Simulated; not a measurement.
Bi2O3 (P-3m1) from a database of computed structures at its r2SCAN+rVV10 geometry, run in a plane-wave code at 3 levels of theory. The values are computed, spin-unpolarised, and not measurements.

The r2SCAN input:
```yaml
crystal:
  lattice:
    - [3.8511145474, 0.0, 0.0]
    - [-1.9255572737, 3.3351630309, 0.0]
    - [0.0, 0.0, 5.895442713]
  atoms:
    - { symbol: Bi, position: [0.6666666667, 0.3333333333, 0.7567171608] }
    - { symbol: Bi, position: [0.3333333333, 0.6666666667, 0.2432828392] }
    - { symbol: O, position: [0.6666666667, 0.3333333333, 0.368501091] }
    - { symbol: O, position: [0.3333333333, 0.6666666667, 0.631498909] }
    - { symbol: O, position: [0.0, 0.0, 0.0] }
kpoints:
  mp_grid: { grid: [12, 12, 4] }
  band_path:
    path:
      - [0.0, 0.0, 0.0]
      - [0.5, 0.0, 0.0]
      - [0.3333333333, 0.3333333333, 0.0]
      - [0.0, 0.0, 0.5]
      - [0.5, 0.0, 0.5]
      - [0.3333333333, 0.3333333333, 0.5]
      - [0.0, 0.5, 0.0]
      - [0.0, 0.5, 0.5]
    npoints: 1
hamiltonian:
  xc: r2scan
scf:
  occupations: { method: fixed }
  n_extra_bands: 5
output:
  forces: true
  stress: true
  eigenvalues: true
```

Main results, then, where recorded, the levels near the gap in eV from the Fermi energy (columns number the bands from 0), one row a point of the path (Γ, M, K, A, L, H, M, L):
```
Crystal: 5 atoms, lattice volume = 75.722 Å³
Symmetry: 12 space group operations
Space group: P-3m1 (ITA 164)
```
```
Basis set: ecut = 500 eV, 1911 PW (Γ)
k-points: 69 of 576
SCF converged after 8 iterations
Free energy (F): -26525.957932 eV
Fermi energy:    11.301303 eV
--- Forces (eV/Å), atoms counted from 1 ---
  atom   1  Bi      0.00000      0.00000    -0.01484
  atom   2  Bi      0.00000      0.00000      0.01484
  atom   3  O       0.00000      0.00000    -0.00140
  atom   4  O       0.00000      0.00000      0.00140
  atom   5  O       0.00000      0.00000      0.00000
--- Stress (GPa, compression-positive) ---
        1.484490       0.000000       0.000000
        0.000000       1.484490       0.000000
        0.000000       0.000000       1.470278
  P = ⅓ Tr σ = 1.4798 GPa (14.798 kbar)
```
```tsv
band_20	band_21	band_22	band_23	band_24	band_25	band_26
-2.307	-2.307	-2.233	-0.429	2.544	4.608	4.608
-2.759	-2.178	-1.876	0.000	3.167	4.649	5.638
-2.097	-1.501	-0.765	-0.765	4.265	4.602	4.602
-2.261	-2.261	-1.682	-0.808	1.732	3.428	3.428
-1.816	-1.689	-1.639	-0.441	1.476	4.682	5.034
-3.353	-2.008	-0.795	-0.795	4.033	4.163	4.163
-2.759	-2.178	-1.876	0.000	3.167	4.649	5.638
-1.816	-1.689	-1.639	-0.441	1.476	4.682	5.034
```

r2SCAN gives an indirect gap of 1.48 eV, from M to L; the least direct gap is 1.92 eV at L.

Task: Another run on the same cell gave
```
Basis set: ecut = 420 eV, 1495 PW (Γ)
k-points: 24 of 144
hybrid outer 1: dexx = +2.367e-2 eV, tail = 6.99e-5 eV
hybrid outer 2: dexx = +1.826e-6 eV, tail = 1.88e-8 eV, Δε = 2.98e-3 eV, ΔF = 2.07e-3 eV/Å
hybrid SCF converged: 2 outer / 15 inner (+5 warm-up)
Free energy (F): -26499.522039 eV
Fermi energy:    10.868163 eV
--- Forces (eV/Å), atoms counted from 1 ---
  atom   1  Bi      0.00000      0.00000    -0.16597
  atom   2  Bi      0.00000      0.00000      0.16597
  atom   3  O       0.00000      0.00000      0.02067
  atom   4  O       0.00000      0.00000    -0.02067
  atom   5  O       0.00000      0.00000      0.00000
--- Stress (GPa, compression-positive) ---
        0.036875       0.000000       0.000000
        0.000000       0.036875       0.000000
        0.000000       0.000000       0.013063
  P = ⅓ Tr σ = 0.0289 GPa (0.289 kbar)
```
```tsv
band_20	band_21	band_22	band_23	band_24	band_25	band_26
-2.610	-2.610	-2.508	-0.428	3.140	5.238	5.238
-3.073	-2.477	-2.128	0.000	3.774	5.337	6.335
-2.340	-1.746	-0.820	-0.820	4.940	5.242	5.242
-2.563	-2.563	-1.767	-0.910	2.248	4.018	4.018
-2.075	-1.937	-1.805	-0.443	1.971	5.396	5.799
-3.660	-2.299	-0.861	-0.861	4.653	4.810	4.810
-3.073	-2.477	-2.128	0.000	3.774	5.337	6.335
-2.075	-1.937	-1.805	-0.443	1.971	5.396	5.799
```
Which level of theory gave it?

Result: It is HSE06, judged by the exchange loop and the size of the gap (a near hybrid could fit too), on 6×6×4; the blocks that differ from the first input, but for the band path:
```yaml
kpoints:
  mp_grid: { grid: [6, 6, 4] }
hamiltonian:
  xc: hse06
```
HSE06 gives an indirect gap of 1.97 eV, from M to L; the least direct gap is 2.41 eV at L. The mean stress, 0.0 GPa, is small, and the program warns that its thresholds are loose for a hybrid's stress.

Task: Another run on the same cell gave
```
Basis set: ecut = 420 eV, 1495 PW (Γ)
k-points: 24 of 144
hybrid outer 1: dexx = +3.448e-2 eV, tail = 7.93e-5 eV
hybrid outer 2: dexx = +2.205e-6 eV, tail = 2.65e-8 eV, Δε = 3.34e-3 eV, ΔF = 2.08e-3 eV/Å
hybrid SCF converged: 2 outer / 15 inner (+5 warm-up)
Free energy (F): -26493.606762 eV
Fermi energy:    10.519152 eV
--- Forces (eV/Å), atoms counted from 1 ---
  atom   1  Bi      0.00000      0.00000    -0.16921
  atom   2  Bi      0.00000      0.00000      0.16921
  atom   3  O       0.00000      0.00000      0.02096
  atom   4  O       0.00000      0.00000    -0.02096
  atom   5  O       0.00000      0.00000      0.00000
--- Stress (GPa, compression-positive) ---
        0.036111       0.000000       0.000000
        0.000000       0.036111       0.000000
        0.000000       0.000000      -0.016431
  P = ⅓ Tr σ = 0.0186 GPa (0.186 kbar)
```
```tsv
band_20	band_21	band_22	band_23	band_24	band_25	band_26
-2.644	-2.644	-2.546	-0.423	3.834	5.949	5.949
-3.116	-2.508	-2.167	0.000	4.478	6.067	7.060
-2.374	-1.772	-0.832	-0.832	5.658	5.956	5.956
-2.592	-2.592	-1.792	-0.914	2.930	4.720	4.720
-2.093	-1.961	-1.840	-0.444	2.637	6.128	6.518
-3.706	-2.332	-0.874	-0.874	5.370	5.535	5.535
-3.116	-2.508	-2.167	0.000	4.478	6.067	7.060
-2.093	-1.961	-1.840	-0.444	2.637	6.128	6.518
```
Which level of theory gave it?

Result: It is PBE0, judged by the exchange loop and the size of the gap (a near hybrid could fit too), on 6×6×4; the blocks that differ from the first input, but for the band path:
```yaml
kpoints:
  mp_grid: { grid: [6, 6, 4] }
hamiltonian:
  xc: pbe0
```
The PBE0 gap is indirect, 2.64 eV (M to L), below the direct gap of 3.08 eV at L. The mean stress, 0.0 GPa, is small, and the program warns that its thresholds are loose for a hybrid's stress.

Small level splittings and stresses of the hybrids carry the error of their coarser meshes.

Totals of different functionals can't be compared.

Spin-orbit coupling is left out; in compounds of Pb, Bi, Tl or Hg it can lower a gap by up to about 1 eV, split its edges or invert the bands.

Cost: 6 timed runs behind this (inputs of 5 atoms) needed 2.8 to 72 s of wall time each (median 27 s), on 4 threads of Arm Neoverse V2. Among them: PBE band structure, 2.8 s; r2SCAN single point, 5.6 s; r2SCAN+rVV10 relaxation, 37 s; HSE06 single point, 72 s; PBE0 single point, 72 s. Launch command: `dft run input.yaml --threads 4 --pin off --max-ram 6451MiB --backend cpu --events-out ev --progress --plain --runs-dir out`. Each time covers all that its run computed. The hosts were shared with other jobs. The program was a development build.
